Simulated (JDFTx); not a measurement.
The system is MgSc.

```
Sc Mg
1.0
     3.59645    0.00000    0.00000
     0.00000    3.59645    0.00000
     0.00000    0.00000    3.59645
Sc Mg
1 1
Direct
  0.50000 0.50000 0.50000
  0.00000 0.00000 0.00000
```

The cell comes from a database or a generator and needn't be the stable form of this composition.

* Program: JDFTx 1.7.0 (patched build)
* Task: single point
* Functional: PBE
* Potentials or basis: PseudoDojo-SR-PBE-0.5-standard
* Cutoff: 1143 eV
* Density cutoff: 9143 eV
* k mesh: 7 × 7 × 7
* Occupations: fermi-dirac, width 0.05 eV
* Spin: no spin polarisation

On this cell: pressure 0.0 GPa; largest force zero by symmetry; band gap on the k mesh none (metal or under the smearing width).

The same run follows on a disturbed copy (atoms moved at random, drawn with an rms of 0.05 Å):

```
Sc Mg
1.0
     3.59645    0.00000    0.00000
     0.00000    3.59645    0.00000
     0.00000    0.00000    3.59645
Sc Mg
1 1
Cartesian
  1.8203 1.7581 1.8226
  0.0126 0.0211 -0.0119
```

Task: What changes?

Result: The energy (extrapolated to zero smearing) moves by +5.0 meV/atom; pressure 0.1 GPa; largest force 0.279 eV/Å; band gap on the k mesh none (metal or under the smearing width).

Forces in eV/Å, atoms in the order of the input:
```
Sc  -0.037  0.236 -0.141
Mg   0.036 -0.238  0.142
```

Stress tensor (GPa, compression positive):
```
 0.12 -0.02  0.01
-0.02  0.05 -0.07
 0.01 -0.07  0.10
```

Time and hardware: of two timed runs behind this (PBE single point; inputs of 2 atoms), the shorter needed 47 s of wall time and the longer 6.9 min, on one thread of Arm Neoverse V2. Launch command: `jdftx -c 1 -i MgSc.in -o MgSc.out`. The hosts were shared with other jobs, which can slow a run.
